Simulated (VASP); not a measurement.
Wanted: the native input for a VASP 6.6.1 run.

* Task: relaxation of cell and atoms
* Functional: PBE
* Potentials or basis: VASP PAW PBE potentials, release 64 (Se, Ti)
* Cutoff: 580 eV
* k mesh: 9 × 9 × 5
* Occupations: fermi-dirac, width 0.05 eV
* Spin: no spin polarisation
* Further INCAR settings: ALGO = Normal; EDIFF = 1e-06; IBRION = 2; EDIFFG = -0.005; NSW = 60; ISIF = 3

The structure of TiSe2 lies in POSCAR:

```
TiSe2
1.0
    3.5360000000      0.0000000000      0.0000000000
   -1.7680000000      3.0622658278      0.0000000000
    0.0000000000      0.0000000000      6.0040000000
Se Ti
2 1
Direct
    0.6666666667      0.3333333333      0.7448000000
    0.3333333333      0.6666666667      0.2552000000
    0.0000000000      0.0000000000      0.0000000000
```

One way to write it, as run:

INCAR

```
SYSTEM = TiSe2
  ALGO = Normal
  EDIFF = 1E-6
  EDIFFG = -0.005
  ENCUT = 580
  GGA = PE
  IBRION = 2
  ISIF = 3
  ISMEAR = -1
  LASPH = .TRUE.
  LCHARG = .FALSE.
  LREAL = .FALSE.
  LWAVE = .FALSE.
  NELM = 80
  NSW = 60
  PREC = Accurate
  SIGMA = 0.05
```

KPOINTS

```
k-points
0
G
  9 9 5
  0 0 0
```

Potentials or basis: VASP PAW PBE potentials, release 64 (Se, Ti).

Run with:

```console
$ cat potpaw_PBE.64/Se/POTCAR potpaw_PBE.64/Ti/POTCAR > POTCAR
$ mpirun -np 1 vasp_std > vasp.out
```

Results of the run:

* Relaxed volume: 24.15 Å³/atom
* Relaxed cell: a = 3.530 Å, b = 3.530 Å, c = 6.714 Å, α = 90.00°, β = 90.00°, γ = 120.00°
* Space group after relaxing (to 0.05 Å): P-3m1 (No. 164)
* Energy gained by relaxing: 8.3 meV/atom
* Ionic steps: 31
* Pressure after relaxing: 0.0 GPa
* Band gap on the k mesh: none (metal or under the smearing width)

Caveat: this functional lacks dispersion, which binds the layers, so the pressure and a relaxed spacing across them are unreliable; the volume moved by +11 % from the deposited cell, more than functionals usually miss.

Run time: 9.2 min on 1 thread of Intel(R) Xeon(R) Platinum 8375C CPU @ 2.90GHz (Ice Lake) (shared host), peak memory 0.24 GiB.
